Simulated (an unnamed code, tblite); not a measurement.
CaYAlO4: GFN1-xTB, run from Python

These are simulated results from tblite 0.8.0, not measurements. The cell began as a database structure and was relaxed with r2SCAN in plane waves (unnamed code). It may be hypothetical. All runs are without spin polarisation.

The symmetry is I4mm (No. 107, tetragonal); a = 3.639 Å, c = 11.801 Å in the conventional setting, 11.16 Å³ an atom. Around Ca lie 9 O at 2.23–2.59 Å; around Y lie 9 O at 2.23–2.59 Å; around Al lie 6 O at 1.82–2.04 Å; around O lie 1 Al at 2.04 Å and 1 Ca at 2.23 Å and 4 Y at 2.59 Å; around O lie 1 Al at 1.94 Å and 1 Y at 2.23 Å and 4 Ca at 2.59 Å; around O lie 2 Al at 1.82 Å and 2 Y at 2.43 Å and 2 Ca at 2.53 Å.

tblite solves periodic systems at the zone centre alone, so the script builds a cluster of 3×3×1 conventional cells (126 atoms), which folds in a coarse mesh of k points.

run.py reads:

```python
import json
from ase import Atoms
from ase.build import make_supercell
from ase.units import Bohr, GPa, Hartree
from tblite.interface import Calculator

atoms = Atoms(['Ca', 'Y', 'Al', 'O', 'O', 'O', 'O'],
              cell=[[-1.81946754, 1.81946754, 5.90065584], [1.81946754, -1.81946754, 5.90065584], [1.81946754, 1.81946754, -5.90065584]],
              scaled_positions=[[0.64345986, 0.64345986, 0.0], [0.358748994, 0.358748994, 0.0], [0.00563528, 0.00563528, 0.0], [0.832656763, 0.832656763, 0.0], [0.170008084, 0.170008084, 0.0], [0.99474501, 0.49474501, 0.5], [0.49474501, 0.99474501, 0.5]],
              pbc=True)
cluster = make_supercell(atoms, [[0, 3, 3], [3, 0, 3], [1, 1, 0]])
calc = Calculator('GFN1-xTB', cluster.numbers, cluster.positions / Bohr, lattice=cluster.cell[:] / Bohr, periodic=cluster.pbc)
calc.set('temperature', 0.02 / Hartree)
calc.set('max-iter', 150)
res = calc.singlepoint()
levels = res.get('orbital-energies') * Hartree
nv = round(res.get('orbital-occupations').sum() / 2)
cells = len(cluster) // len(atoms)
out = {'energy_per_cell': res.get('energy') * Hartree / cells, 'homo': levels[nv - 1], 'lumo': levels[nv],
       'stress': (-res.get('virial') * Hartree / cluster.get_volume() / GPa).tolist(), 'charges': res.get('charges')[:len(atoms)].tolist(), 'electrons': 2 * nv / cells}
json.dump(out, open('results.json', 'w'))
for key, value in out.items():
    print(key, value)
```

Command: `python run.py`.

Output:

```
------------------------------------------------------------
  cycle        total energy    energy error   density error
------------------------------------------------------------
      1     -289.6350562816  -2.8944933E+02   1.2198571E+00
      2     -36.66971224145   2.5296534E+02   4.0776401E+00
      3     -379.0989120757  -3.4242920E+02   6.5112299E-01
      4     -383.6761354273  -4.5772234E+00   5.1904203E-01
      5     -393.8213511935  -1.0145216E+01   2.8467807E-01
      6     -393.1575848219   6.6376637E-01   2.4587891E-01
      7     -396.6900694678  -3.5324846E+00   1.7492520E-01
      8     -397.2228538186  -5.3278435E-01   1.5278387E-01
      9     -397.5055691991  -2.8271538E-01   1.3844837E-01
     10     -397.6819317836  -1.7636258E-01   1.2941168E-01
     11     -398.8815302410  -1.1995985E+00   2.1359854E-02
     12     -398.8773578265   4.1724146E-03   2.1968327E-02
     13     -398.8898690782  -1.2511252E-02   2.0991126E-02
     14     -398.8906019156  -7.3283742E-04   2.1780991E-02
     15     -398.8855148285   5.0870872E-03   1.9108465E-02
     16     -398.8866277987  -1.1129703E-03   1.6748169E-02
     17     -398.9028953322  -1.6267533E-02   6.5805742E-03
     18     -398.9048900662  -1.9947340E-03   2.5188291E-03
     19     -398.9049986269  -1.0856073E-04   1.4339643E-03
     20     -398.9052521027  -2.5347583E-04   7.2338292E-04
     21     -398.9052851447  -3.3041950E-05   4.8541292E-04
     22     -398.9053178219  -3.2677199E-05   1.9334769E-04
     23     -398.9053186171  -7.9521539E-07   1.7650714E-04
     24     -398.9053214235  -2.8064243E-06   1.3503019E-04
     25     -398.9053231481  -1.7245458E-06   4.1646638E-05
     26     -398.9053232394  -9.1370907E-08   2.7637028E-05
     27     -398.9053232828  -4.3382556E-08   1.3435862E-05
------------------------------------------------------------

energy_per_cell -603.0425966124361
homo -16.655947713004394
lumo -16.65223868822046
stress [[2.069983004074697, 8.809535978967722e-06, 5.648103639328631e-05], [8.809535979104832e-06, 2.0699830040749436, 5.648103644352853e-05], [5.648103639327312e-05, 5.648103644306953e-05, -14.44475436179171]]
charges [0.3921616185038945, 0.6357842333326968, 0.6807124076797991, -0.4781689358268826, -0.4185834357337066, -0.4058563692041861, -0.40585636920438795]
electrons 32.0
```

The cycle table is in hartree for the whole cluster, and the lines after it are in eV (the energy for one cell). The printed stress is in GPa and positive in compression, and the pressure is its mean diagonal.

GFN1-xTB gives no gap at the points read. On the same cell, plane-wave PBE (unnamed code, 10×10×10 k points and the special points) gives a gap of 3.58 eV and r2SCAN a gap of 4.09 eV; on shared hosts these took about 21 and 60 core-seconds on the 7-atom cell. Semilocal gaps usually lie below measured ones. This method closes a gap that PBE finds, a failure in kind.

The same script was run on cells scaled at fixed shape and fractional coordinates:

```
volume (Å³/atom)  energy (meV/atom)  pressure (GPa, positive in compression)  gap (eV)
            9.82               25.0                                    10.88      0.24
           10.49               -2.4                                     2.59      0.10
           11.16                0.0                                    -3.43      0.00
           11.83               24.8                                    -8.28      0.00
           12.50               67.7                                   -12.09      0.00
```

A Birch-Murnaghan fit puts the minimum at 10.76 Å³/atom, 3.6 % below the given cell, with a bulk modulus of 102 GPa at fixed shape.

xTB was fitted mostly to molecules, and a small cluster samples few k points, so gaps, pressures and kinks along a curve can be far from a solid's.

Spin-orbit coupling is left out.
